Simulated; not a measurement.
## SrMg₂Sb₂ — ⁸⁷Sr NMR of the central transition

Cell: a COD entry whose atoms were relaxed with PBE, the cell held.

```
Sr Mg Sb
1.0
     4.70000    0.00000    0.00000
    -2.35000    4.07032    0.00000
     0.00000    0.00000    7.83000
Sr Mg Sb
1 2 2
Direct
  0.00000 0.00000 0.00000
  0.33333 0.66667 0.62733
  0.66667 0.33333 0.37267
  0.33333 0.66667 0.25542
  0.66667 0.33333 0.74458
```

Sites (sets of like atoms) are named by element and the number of their first atom in this list.

Method: Kohn–Sham DFT, PBE, plane waves and PAW, scalar-relativistic, 420 eV cutoff, Γ-centred 7×7×4 k-points, Fermi–Dirac smearing 0.02 eV.

⁸⁷Sr has I = 9/2 and Q = 305.0 mb (Pyykkö 2018); at 28.2 T its Larmor frequency is ν₀ = 52.2 MHz. Only the quadrupole interaction is simulated: positions count from each site's isotropic chemical shift, and J coupling is left out, as are shift anisotropy and dipolar coupling, which fast spinning averages.

(1) Give C_Q, η, the quadrupolar product P_Q = |C_Q|(1 + η²/3)^½, the second-order isotropic shift and the breadth of the pattern (fast magic-angle spinning) for each Sr site.

Answers

(1) 

```
site     first shell  C_Q (MHz)     η  P_Q (MHz)  δ_QIS (ppm)  breadth (kHz)
  Sr  6 Sb at 3.37 Å      -2.48  0.00       2.48        -3.12          0.349
```

δ_QIS = −(ν_Q²/30ν₀²)[I(I+1) − 3/4](1 + η²/3) × 10⁶ ppm with ν_Q = 3|C_Q|/[2I(2I−1)]; it falls as 1/B₀² in ppm, and the breadth as 1/B₀ in kHz.

An axis of threefold or higher order runs through Sr, so V_zz lies along it and η is zero.

Without spin–orbit coupling (the program notes it for Sb and Sr) the gradients can shift by some per cent, and by up to a factor of two, as the program warns.

Time and hardware: the run behind this (5 atoms in its input) took 20 s on one thread of Arm Neoverse V2. The command was `dft run input.yaml --threads 1 --pin off --max-ram 3072MiB --backend cpu --events-out ev --progress --plain --runs-dir out`. The host was shared, so the time is rough. The program was a development build.
